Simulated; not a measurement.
A plane-wave DFT run (scalar-relativistic PAW potentials unless the input names others): input and command.

```yaml
crystal:
  lattice:
    - [0.0, 3.2058154691, 3.2058154691]
    - [3.2058154691, 0.0, 3.2058154691]
    - [3.2058154691, 3.2058154691, 0.0]
  atoms:
    - { symbol: Ti, position: [0.75, 0.75, 0.75], spin: 0.2 }
    - { symbol: Ti, position: [0.0, 0.0, 0.0], spin: 1.06 }
    - { symbol: Ti, position: [0.25, 0.25, 0.25], spin: 0.2 }
    - { symbol: Ga, position: [0.5, 0.5, 0.5] }
basis:
  ecutwfc: 420
kpoints:
  mp_grid: { grid: [12, 12, 12] }
hamiltonian:
  xc: pbe
scf:
  occupations: { method: gaussian, width: 0.1 }
  max_iter: 100
output:
  forces: true
  eigenvalues: true
  stress: true
magnetization:
  spin_polarized: true
accuracy: 2.5
```

```bash
dft run input.yaml --threads 1 --pin off --max-ram 2560MiB --backend cpu --events-out ev --progress --plain --runs-dir out
```

Problem. What will the program do with this input?

Solution. The program refuses it, because of a value of the wrong type (accuracy: not typed → 2.5). Without that key it is accepted.

Abridged log:
```
Error: YAML parse error: error: line 26 column 1: unknown variant `2.5`, expected one of low, medium, high
  --> <input>:26:1
   |
24 | magnetization:
25 |   spin_polarized: true
26 | accuracy: 2.5
   | ^ unknown variant `2.5`, expected one of low, medium, high
```